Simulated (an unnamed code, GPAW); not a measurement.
Given: the input of a run of the unnamed code on BiTeBr. Atoms were shifted at random by some hundredths of an Å from the given cell, which wasn't relaxed again for these runs. The cell is a database's computed one, not the measured one.

input.yaml

```yaml
crystal:
  lattice:
    - [4.3096251506, 0.0, 0.0]
    - [-2.1548125753, 3.7322448612, 0.0]
    - [0.0, 0.0, 6.80777322]
  atoms:
    - { symbol: Bi, position: [-0.004365, -0.002343, 0.006874] }
    - { symbol: Te, position: [0.335994, 0.668269, 0.262177] }
    - { symbol: Br, position: [0.666753, 0.338014, 0.722535] }
kpoints:
  mp_grid: { grid: [7, 7, 4] }
scf:
  occupations: { method: fermi_dirac, width: 0.05 }
hamiltonian:
  xc: pbesol
  pseudopotentials: { kind: all_electron, lapw: { basis_error: 0.001 } }
output:
  forces: true
  stress: true
  eigenvalues: true
  populations: true
```

Potentials or basis: all-electron LAPW, scalar-relativistic.

Launch:

```sh
$ dft run input.yaml --threads 2 --pin off --max-ram 8192MiB --backend cpu --events-out ev --progress --plain --runs-dir out
```

Question: Translate it to GPAW 26.7.0 (ASE script). Potentials or basis there: PAW data sets generated for this functional, cutoff 600 eV.

Answer: As run (cutoffs and basis follow the program's own potentials, and thresholds, step limits or extra output files can differ):

File run.py:

```python
from ase import Atoms
from ase.dft.bandgap import bandgap
from ase.io import write
from ase.units import GPa
from gpaw import GPAW, PW, setup_paths

setup_paths.insert(0, '.')

atoms = Atoms(['Bi', 'Te', 'Br'],
              cell=[[4.3096251506, 0.0, 0.0],
                    [-2.1548125753, 3.7322448612, 0.0],
                    [0.0, 0.0, 6.80777322]],
              scaled_positions=[[-0.004365, -0.002343, 0.006874],
                                [0.335994, 0.668269, 0.262177],
                                [0.666753, 0.338014, 0.722535]],
              pbc=True)

calc = GPAW(mode=PW(600),
            xc='PBEsol',
            kpts={'size': (7, 7, 4), 'gamma': True},
            occupations={'name': 'fermi-dirac', 'width': 0.05},
            nbands=25,
            convergence={'density': 1e-05, 'energy': 1e-05},
            maxiter=150,
            txt='gpaw.txt')
atoms.calc = calc
energy = atoms.get_potential_energy()
forces = atoms.get_forces()
stress = atoms.get_stress()
calc.write('gs.gpw')
write('result.traj', atoms)
print(f'Energy: {energy:.6f} eV')
print('Forces (eV/A):')
print(forces.round(4))
print('Stress (GPa):', (stress / GPa).round(3))
print('Fermi level:', round(calc.get_fermi_level(), 4), 'eV')
print(f'Gap: {bandgap(calc)[0]:.4f} eV, direct: {bandgap(calc, direct=True)[0]:.4f} eV')
```

Potentials or basis: PAW data sets generated in the run's folder for this functional, pw.

The run is started by

```console
$ gpaw-setup -f PBEsol Bi Br Te
$ OMP_NUM_THREADS=1 python run.py
```

Both were run:

|  | unnamed code | GPAW |
| --- | --- | --- |
| Pressure | -1.6 GPa | -1.7 GPa |
| Largest force | 0.312 eV/Å | 0.314 eV/Å |

Where the unnamed code's input types no cutoff or centring, it takes its own default and a Γ-centred mesh.

Pressure is positive in compression.

Wall time with 3 atoms in the input: PBEsol single point in the unnamed code, 1.8 min on 2 threads of Arm Neoverse V2. The hosts were shared with other jobs. The unnamed code was a development build.
